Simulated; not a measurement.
ZnP₄: Electrostatic potentials at the P nuclei

Cell: a computed structure from the Materials Project (it need not be an observed phase).

```cif
data_structure
_symmetry_space_group_name_H-M 'P 1'
_symmetry_Int_Tables_number 1
_cell_length_a 5.0459
_cell_length_b 5.0459
_cell_length_c 14.6337
_cell_angle_alpha 90.000
_cell_angle_beta 90.000
_cell_angle_gamma 90.000
_cell_volume 372.59
loop_
_atom_site_label
_atom_site_type_symbol
_atom_site_fract_x
_atom_site_fract_y
_atom_site_fract_z
_atom_site_occupancy
Zn1 Zn 0.80198 0.80198 0.50000 1
Zn2 Zn 0.69802 0.30198 0.75000 1
Zn3 Zn 0.30198 0.69802 0.25000 1
Zn4 Zn 0.19802 0.19802 0.00000 1
P5 P 0.92388 0.31983 0.29905 1
P6 P 0.07612 0.68017 0.79905 1
P7 P 0.31983 0.92388 0.70095 1
P8 P 0.81983 0.57612 0.04905 1
P9 P 0.09846 0.98784 0.37482 1
P10 P 0.51216 0.59845 0.62482 1
P11 P 0.48784 0.40154 0.12481 1
P12 P 0.59845 0.51216 0.37518 1
P13 P 0.40154 0.48784 0.87518 1
P14 P 0.90155 0.01216 0.87482 1
P15 P 0.98784 0.09846 0.62518 1
P16 P 0.01216 0.90155 0.12518 1
P17 P 0.68017 0.07612 0.20095 1
P18 P 0.42388 0.18017 0.45095 1
P19 P 0.57612 0.81983 0.95095 1
P20 P 0.18017 0.42388 0.54905 1
```

Atoms are numbered from 1 in the order listed; like atoms form one site, named after its first atom.

Level of theory: DFT, PBE, plane waves and PAW, scalar-relativistic, 420 eV cutoff, Γ-centred 7×7×3 k-points, Fermi–Dirac smearing 0.05 eV.

The potential at a nucleus is that of all electrons and the other nuclei. A higher potential binds the core electrons more strongly, so differences between sites of one element are the initial-state part of core-level shifts.

(1) Rank the P sites by the potential at the nucleus, lowest first, and give each against the lowest.
A. atom 5: 3 P at 2.19–2.26 Å; also 1 Zn at 2.79 Å
B. atom 9: 2 P at 2.19–2.21 Å, 2 Zn at 2.54–2.56 Å

## Answers

(1) B (0.00 V), A (0.66 V).

Cost: the run behind this (20 atoms in its input) took 2.1 min of wall time on one thread of Arm Neoverse V1. The command was `dft run input.yaml --threads 1 --pin off --max-ram 2560MiB --backend cpu --events-out ev --progress --plain --runs-dir out`. The host was shared, and the program was a development build.
